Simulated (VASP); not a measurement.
BaVO3:

```
Ba V O
1.0
     3.98249    0.00000    0.00000
     0.00000    3.98249    0.00000
     0.00000    0.00000    3.98249
Ba V O
1 1 3
Direct
  0.00000 0.00000 0.00000
  0.50000 0.50000 0.50000
  0.50000 0.50000 0.00000
  0.00000 0.50000 0.50000
  0.50000 0.00000 0.50000
```

The cell comes from a database or a generator and needn't be the stable form of this composition.

```yaml
Program: VASP 6.6.1
Task: single point
Functional: PBEsol
Potentials_or_basis: VASP PAW PBE potentials, release 64 (Ba_sv, V_sv, O)
Cutoff: 900 eV
k_mesh: 6 × 6 × 6
Occupations: gaussian, width 0.02 eV
Spin: collinear spin, ferromagnetic start
Starting_moments: "[0.0, 2.0, 0.0, 0.0, 0.0] μB"
```

On this cell: pressure -8.6 GPa; largest force zero by symmetry; net moment 0.50 μB per cell; site moments Ba +0.00; V +0.49; O -0.01 μB; band gap on the k mesh none (metal or under the smearing width).

The same run follows on a disturbed copy (grid = ENCUT=900 k=6x6x6 ISMEAR=0 SIGMA=0.02 PREC=Accurate EDIFF=1e-08 LREAL=False ADDGRID=False LASPH=True; atoms moved at random, drawn with an rms of 0.1 Å):

```xyz
5
Lattice="3.9825 0.0000 0.0000 0.0000 3.9825 0.0000 0.0000 0.0000 3.9825" Properties=species:S:1:pos:R:3 pbc="T T T"
Ba   -0.0318   -0.0147   -0.0025
V     1.9169    1.9505    2.0130
O     1.9271    1.8747    0.0490
O    -0.0070    1.9559    2.0796
O     1.9729   -0.0977    1.9761
```

Question: What does the disturbed cell give?

Answer: The energy (extrapolated to zero smearing) moves by +9.1 meV/atom; pressure -7.8 GPa; largest force 0.445 eV/Å; net moment 0.50 μB per cell; site moments Ba +0.00; V +0.49; O -0.01 μB; band gap on the k mesh none (metal or under the smearing width).

Forces on the atoms (eV/Å):
```
Ba  -0.126 -0.303  0.213
V    0.057  0.107 -0.100
O    0.198  0.373 -0.025
O   -0.009 -0.180 -0.407
O   -0.119  0.004  0.320
```

Stress tensor (GPa, compression positive):
```
-7.49  0.08  0.15
 0.08 -7.67 -0.20
 0.15 -0.20 -8.10
```

Caveats: the PAW data sets were made with another functional, which shifts forces and pressure a little; semilocal functionals often make such compounds metallic where correlation or magnetic order opens a gap, which also shifts bond lengths.

Of two timed runs behind this (PBEsol single point; inputs of 5 atoms), the shorter took 93 s of wall time and the longer 9 min, on one MPI rank of Intel Xeon Platinum 8488C (Sapphire Rapids). Launch command: `mpirun -np 1 vasp_std > vasp.out`. The hosts were shared, so the times are rough.
